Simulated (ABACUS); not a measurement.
Crystal: TiNi.

```xyz
2
Lattice="2.9881 0.0000 0.0000 0.0000 2.9881 0.0000 0.0000 0.0000 2.9881" Properties=species:S:1:pos:R:3 pbc="T T T"
Ni    0.0000    0.0000    0.0000
Ti    1.4940    1.4940    1.4940
```

The cell comes from a database or a generator and needn't be the stable form of this composition.

* Program: ABACUS 3.10.1
* Task: single point
* Functional: PBE
* Potentials or basis: PseudoDojo NC SR 0.4.1 PBE standard
* Cutoff: 1361 eV
* Density cutoff: 5442 eV
* Basis: DZP LCAO (the cutoffs set its grid)
* k mesh: 9 × 9 × 9
* Occupations: fermi-dirac, width 0.05 eV
* Spin: collinear spin, ferromagnetic start
* Starting moments: [1.0, 1.0] μB

On this cell: pressure 4.4 GPa; largest force zero by symmetry; net moment 0.00 μB per cell; band gap on the k mesh none (metal or under the smearing width).

The same run follows on a disturbed copy (atoms moved at random, drawn with an rms of 0.05 Å):

```xyz
2
Lattice="2.9881 0.0000 0.0000 0.0000 2.9881 0.0000 0.0000 0.0000 2.9881" Properties=species:S:1:pos:R:3 pbc="T T T"
Ni   -0.0564    0.0038   -0.0399
Ti    1.4996    1.4795    1.5226
```

What changes?

The energy (extrapolated to zero smearing) moves by +10.0 meV/atom; pressure 4.9 GPa; largest force 0.430 eV/Å; net moment 0.00 μB per cell; band gap on the k mesh none (metal or under the smearing width).

Forces in eV/Å, atoms in the order of the input:
```
Ni   0.283 -0.084  0.312
Ti  -0.283  0.084 -0.312
```

Stress tensor (GPa, compression positive):
```
 4.85 -0.03  0.13
-0.03  5.01 -0.04
 0.13 -0.04  4.80
```

Caveats: the atomic orbitals were generated for these runs and aren't a published set; the basis of atomic orbitals isn't converged, which shifts pressures, moduli and gaps.

Cost: of two timed runs behind this (PBE single point; inputs of 2 atoms), the shorter took 17 s of wall time and the longer 38 s, on 4 MPI ranks of Intel Xeon Platinum 8488C (Sapphire Rapids). Launch command: `OMP_NUM_THREADS=1 mpirun -np 4 abacus > log`. The hosts were shared with other jobs.
